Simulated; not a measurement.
A band-structure calculation of a 6-atom cell of GeSe2 (I-42d) from a materials database with the program, at the level PBE. Cell and atoms come from a relaxation with r2SCAN.

The input:
```yaml
crystal:
  lattice:
    - [-2.9790478154, 2.9790478154, 4.7701182748]
    - [2.9790478154, -2.9790478154, 4.7701182748]
    - [2.9790478154, 2.9790478154, -4.7701182748]
  atoms:
    - { symbol: Ge, position: [0.75, 0.25, 0.5] }
    - { symbol: Ge, position: [0.0, 0.0, 0.0] }
    - { symbol: Se, position: [0.6386408868, 0.625, 0.5136408868] }
    - { symbol: Se, position: [0.375, 0.8886408868, 0.0136408868] }
    - { symbol: Se, position: [0.875, 0.3613591132, 0.9863591132] }
    - { symbol: Se, position: [0.1113591132, 0.125, 0.4863591132] }
kpoints:
  mp_grid: { grid: [6, 6, 6] }
  band_path:
    path:
      - [[0.0, 0.0, 0.0], [-1.217418218496e-17, 1.217418218496e-17, 0.5], [0.25, 0.25, 0.25], [-4.55205412572e-17, 0.5, 4.55205412572e-17], [0.0, 0.0, 0.0], [0.5, 0.5, -0.5], [0.3475071946369, 0.6524928053631, -0.3475071946369]]
      - [[-0.3475071946369, 0.3475071946369, 0.3475071946369], [0.0, 0.0, 0.0]]
      - [[-1.217418218496e-17, 1.217418218496e-17, 0.5], [-0.1950143892738, 0.1950143892738, 0.5]]
      - [[0.5, 0.5, -0.1950143892738], [0.5, 0.5, -0.5]]
    npoints: 10
hamiltonian:
  xc: pbe
scf:
  occupations: { method: fermi_dirac, width: 0.02 }
  n_extra_bands: 5
output:
  forces: true
  stress: true
  eigenvalues: true
```

Command: `dft run input.yaml --threads 4 --pin off --max-ram 5529MiB --backend cpu --events-out ev --progress --plain --runs-dir out`. Wall time 27 s on 4 threads of Arm Neoverse N1, with other jobs on the host, load about 0.9 per core; peak host memory 0.77 GiB.

Question: Predict the output.

Answer: Output, abridged:
```
Pseudopotential: Ge, paw, valence charge 14, recommended cutoff 420 eV (normal)
Pseudopotential: Se, paw, valence charge 16, recommended cutoff 420 eV (normal)
Functional definition: PBE
Crystal: 6 atoms, lattice volume = 169.334 Å³
Basis set: ecut = 420 eV, 3315 PW (Γ)
Bands: 51, of which v1, the nominal top of the filled ones, is band 46 counted from 1 (45 counted from 0)
Symmetry: 8 space group operations
Space group: I-42d (ITA 122)
k-points: 30 of 216 (time reversal used)
SCF 1 converged in 7 iterations: F = -30467.787531 eV  dr2 = 1.45e-8
SCF converged after 7 iterations
Free energy (F): -30467.787531 eV
Fermi energy:    6.312258 eV
--- Forces (eV/Å), atoms counted from 1 ---
  atom   1  Ge      0.00000      0.00000      0.00000
  atom   2  Ge      0.00000      0.00000      0.00000
  atom   3  Se      0.00000    -0.31445      0.00000
  atom   4  Se    -0.31445      0.00000      0.00000
  atom   5  Se      0.31445      0.00000      0.00000
  atom   6  Se      0.00000      0.31445      0.00000
--- Stress (GPa, compression-positive) ---
        2.275584       0.000000       0.000000
        0.000000       2.275584       0.000000
        0.000000       0.000000       1.730114
  P = ⅓ Tr σ = 2.0938 GPa (20.938 kbar)
```
The trailing digits, and the zero of the energies, depend on the potentials and thresholds.

Levels along the path, in eV from the valence top (v1 is the last filled band, c1 the first empty one):
```
point  distance (1/Å)     v3     v2     v1    c1    c2
    Γ            0.00  -0.37  -0.37   0.00  1.83  2.52
    ·            0.37  -0.84  -0.59  -0.50  2.37  2.55
    X            0.75  -0.88  -0.28  -0.28  1.98  1.98
    ·            0.91  -0.81  -0.40  -0.40  2.06  2.06
    P            1.07  -0.64  -0.62  -0.62  2.15  2.15
    ·            1.34  -0.79  -0.57  -0.35  2.17  2.22
    N            1.60  -0.97  -0.59  -0.33  2.30  2.49
    ·            1.91  -1.00  -0.51  -0.20  2.30  2.61
    Γ            2.22  -0.37  -0.37   0.00  1.83  2.52
    ·            2.55  -0.99  -0.54  -0.54  2.06  2.28
    M            2.88  -1.90  -0.43  -0.43  1.69  1.69
    ·            3.04  -1.42  -0.52  -0.34  1.73  1.85
    S            3.20  -0.88  -0.74  -0.15  1.90  2.18
   S₀            3.20  -0.88  -0.74  -0.15  1.90  2.18
    ·            3.50  -0.86  -0.77  -0.24  2.33  2.66
    ·            3.86  -0.45  -0.38  -0.02  1.90  2.55
    Γ            3.94  -0.37  -0.37   0.00  1.83  2.52
    X            3.94  -0.88  -0.28  -0.28  1.98  1.98
    ·            4.02  -0.89  -0.29  -0.29  2.00  2.00
    ·            4.17  -0.99  -0.34  -0.34  2.07  2.07
    R            4.23  -1.05  -0.37  -0.37  2.09  2.09
    G            4.23  -1.05  -0.37  -0.37  2.09  2.09
    ·            4.32  -1.17  -0.40  -0.40  2.05  2.05
    ·            4.55  -1.64  -0.43  -0.43  1.76  1.76
    M            4.68  -1.90  -0.43  -0.43  1.69  1.69
```

The PBE gap is indirect, 1.68 eV (Γ to Γ–M (0.90 of the way from Γ)), below the direct gap of 1.83 eV at Γ. With the atoms held, the mean pressure is +2.09 GPa (compression positive). The largest force is 0.31 eV/Å.

The values are computed, spin-unpolarised, and not measurements.

Spin-orbit coupling is left out.
